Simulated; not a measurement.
# ThPb3, one cell by several methods

```xyz
4
Lattice="4.8550 0.0000 0.0000 0.0000 4.8550 0.0000 0.0000 0.0000 4.8550" Properties=species:S:1:pos:R:3 pbc="T T T"
Th    0.0000    0.0000    0.0000
Pb    0.0000    2.4275    2.4275
Pb    2.4275    0.0000    2.4275
Pb    2.4275    2.4275    0.0000
```

Atom numbers follow the list: Th1, Pb2, Pb3, Pb4.

The cell is COD entry 2310897, as deposited and not checked against the literature; nothing was relaxed.

No spin–orbit coupling, which matters for the heavy atoms here.

Levels of theory: DFT, PBE, PAW with the program's default frozen-core files, scalar-relativistic; DFT, PBE, all-electron LAPW, scalar-relativistic.

For PAW: a Γ-centred 9×9×9 k mesh, Fermi–Dirac smearing of 0.08 eV, cutoff 420 eV, no spin polarisation. LAPW targets a basis error of 1 meV/atom. The runs share mesh, smearing and spin set-up. Plane-wave (PAW) pressures include the program's estimate of the Pulay term.

Stress and pressure are positive in compression.

Levels count from the Fermi level.

PAW results:

```tsv
quantity	PAW
pressure (GPa)	2.70
highest filled level at X (eV)	-0.273
lowest empty level at X (eV)	0.556
highest filled level at R (eV)	-2.715
lowest empty level at R (eV)	1.326
```

Q: What does full-potential LAPW give for the same quantities?

A: 
```
                      quantity    LAPW
                pressure (GPa)    2.72
highest filled level at X (eV)  -0.273
  lowest empty level at X (eV)   0.557
highest filled level at R (eV)  -2.715
  lowest empty level at R (eV)   1.329
```

Cost: of two timed runs behind this (inputs of 4 atoms), the shorter took 38 s of wall time and the longer 1.8 min, on one thread (processor not recorded). The program was a development build.
